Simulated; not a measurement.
Calculated coordination and Li-7 quadrupole coupling for Li16Nb2N8O

Cell: a Materials Project structure (computed, not necessarily an observed phase).

Space group R-3:H (No. 148); a = 6.0065, c = 25.5586 Å, γ = 120.00°.

| site | Wyckoff | site symmetry | x | y | z |
| --- | --- | --- | --- | --- | --- |
| Li1 | 6c | 3. | 0.0000 | 0.0000 | 0.4172 |
| Li3 | 6c | 3. | 0.0000 | 0.0000 | 0.0777 |
| Li5 | 18f | 1 | 0.6986 | 0.6738 | 0.3571 |
| Li11 | 18f | 1 | 0.9459 | 0.6435 | 0.4751 |
| Nb | 6c | 3. | 0.0000 | 0.0000 | 0.7506 |
| N19 | 6c | 3. | 0.0000 | 0.0000 | 0.6733 |
| N21 | 18f | 1 | 0.0218 | 0.3539 | 0.4421 |
| O | 3a | -3. | 0.0000 | 0.0000 | 0.0000 |

One atom of each set is listed; the run and its k-mesh use a cell of 27 atoms with edges of 9.20, 9.20, 9.20 Å.

Level of theory: DFT, PBE, plane waves and PAW, scalar-relativistic, 420 eV cutoff, Γ-centred 5×5×5 k-points, Fermi–Dirac smearing 0.02 eV.

Q(Li-7) = -40.10 mb.

Task: Rank these Li sites by |C_Q|, smallest first.
A. Li5: 3 N at 2.04–2.22 Å, 1 O at 2.05 Å; also 5 Li at 2.30–2.46 Å
B. Li3: 1 O at 1.99 Å, 3 N at 2.22 Å; also 6 Li at 2.39–2.42 Å
C. Li1: 4 N at 2.16–2.31 Å; also 6 Li at 2.43–2.49 Å
D. Li11: 4 N at 2.06–2.34 Å; also 5 Li at 2.37–2.49 Å

Result: B (0.058 MHz, η = 0.00), C (0.102 MHz, η = 0.00), A (0.115 MHz, η = 0.79), D (0.141 MHz, η = 0.87).

An axis of threefold or higher order runs through Li3 and Li1, so V_zz lies along it and η is zero. Like point charges on the first shell alone (each adding as 1/d³) would give another order (Li1 < Li3 < Li5 < Li11): the kind of neighbour, the covalent part of each bond and the atoms beyond the first shell count as well.

The largest force is 0.3 eV/Å, so the atoms aren't at the calculated equilibrium and relaxing them would move these values. With these PAW files V_zz is typically within 2 to 3 % of all-electron values, but misses above 10 % occur on Li.

Run time: the run behind this (27 atoms in its input) took 58 s on one thread of Arm Neoverse V1. Launch command: `dft run input.yaml --threads 1 --pin off --max-ram 2560MiB --backend cpu --events-out ev --progress --plain --runs-dir out`. The host was shared with other jobs. The program was a development build.
